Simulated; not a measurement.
## One atom moved over a plane in Al$_{2}$O$_{3}$

The calculation used DFT r2SCAN, scalar-relativistic, plane waves, PAW. The runs took a 500 eV cutoff, a Γ-centred 12×12×12 mesh and Gaussian smearing (0.05 eV). No spin polarisation. Energies are free energies at this smearing, counted from the undisturbed cell; pressure is positive in compression.

Reference structure (as given, not relaxed at this level; it stands at 0.7 GPa; this form isn't the usual structure):

```yaml
crystal:
  lattice:
    - [1.50084, 0.86651, 5.76671]
    - [-1.50084, 0.86651, 5.76671]
    - [0.00000, -1.73302, 5.76671]
  atoms:
    - { symbol: Al, position: [0.80706, 0.80706, 0.80706] }
    - { symbol: Al, position: [0.30674, 0.30674, 0.30674] }
    - { symbol: O, position: [0.97183, 0.97183, 0.97183] }
    - { symbol: O, position: [0.41788, 0.41788, 0.41788] }
    - { symbol: O, position: [0.19349, 0.19349, 0.19349] }
```

Atom 3 (O) is moved by p along (0.707, 0.707, 0.000) and q along (0.000, 0.000, 1.000) (Å), all else fixed. Points are written (p, q).

Energy above the undisturbed cell in eV/cell (a dash: not computed):

```
 p \ q  -0.600  -0.300  0.000  0.300  0.600
-0.600    9.06   11.22  13.11  11.92   9.71
 0.000    2.24       –   0.00      –   2.15
 0.600    4.70       –   3.80      –   4.78
```

Pressure in GPa:

| p \ q | -0.600 | -0.300 | 0.000 | 0.300 | 0.600 |
| --- | --- | --- | --- | --- | --- |
| -0.600 | 55.1 | 78.2 | 92.8 | 82.9 | 60.3 |
| 0.000 | 2.8 | – | 0.7 | – | 2.7 |
| 0.600 | 24.3 | – | 32.5 | – | 25.8 |

Gap on the k-mesh in eV:

```csv
p \ q,-0.600,-0.300,0.000,0.300,0.600
-0.600,1.89,3.50,4.44,3.62,2.04
0.000,3.61,–,5.09,–,3.81
0.600,2.37,–,4.25,–,2.47
```

Run times: 11 of the runs behind this (r2SCAN single point; inputs of 5 atoms) took 13 to 88 s of wall time each (median 58 s), on one thread of Arm Neoverse V2 or Intel Xeon 6975P-C (Granite Rapids). Launch command: `dft run input.yaml --threads 1 --pin off --max-ram 2560MiB --backend cpu --events-out ev --progress --plain --runs-dir out`. The hosts were shared, and the program was a development build.
